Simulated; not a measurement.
**MnSbSe$_{2}$I: single run**

Launch command:

```bash
dft run input.yaml --threads 1 --pin off --max-ram 2560MiB --backend cpu --events-out ev --progress --plain --runs-dir out
```

Input:

```yaml
crystal:
  lattice:
    - [0.0, 4.015306, 0.0]
    - [6.625519, -2.007653, 0.0]
    - [0.222827, 0.0, -10.050971]
  atoms:
    - { symbol: I, position: [0.36336, 0.72672, 0.9229] }
    - { symbol: I, position: [0.63664, 0.27328, 0.0771] }
    - { symbol: Sb, position: [0.29385, 0.5877, 0.31524] }
    - { symbol: Sb, position: [0.70615, 0.4123, 0.68476] }
    - { symbol: Se, position: [0.07442, 0.14884, 0.74199] }
    - { symbol: Se, position: [0.92558, 0.85116, 0.25801] }
    - { symbol: Se, position: [0.3611, 0.7222, 0.55477] }
    - { symbol: Se, position: [0.6389, 0.2778, 0.44523] }
    - { symbol: Mn, position: [0.0, 0.0, 0.5] }
    - { symbol: Mn, position: [0.0, 0.0, 0.0] }
  symmetry: { tolerance: 0.0003 }
kpoints:
  mp_grid: { grid: [5, 5, 2], shift: [0, 0, 0] }
magnetization:
  spin_polarized: false
scf:
  occupations: { method: fermi_dirac }
  max_iter: 80
hamiltonian:
  pseudopotentials: { kind: paw }
  xc: pbe
basis:
  ecutwfc: "40 Ry/bohr"
output:
  forces: true
  stress: true
  eigenvalues: true
```

Origin of the cell: a database entry, scaled a little.

Output:

```
Error: YAML parse error: error: line 29 column 12: unknown unit factor `Ry/bohr`
  --> <input>:29:12
   |
27 |   xc: pbe
28 | basis:
29 |   ecutwfc: "40 Ry/bohr"
   |            ^ unknown unit factor `Ry/bohr`
30 | output:
31 |   forces: true
   |
```

Problem. What went wrong?

Solution. It holds a cutoff in the wrong unit: `basis.ecutwfc` typed as "40 Ry/bohr". The input was rejected before any iteration.

Time and hardware: the run behind this (10 atoms in its input) lasted 0.01 s of wall time on one thread of Arm Neoverse V2. The host was shared with other jobs. The program was a development build.
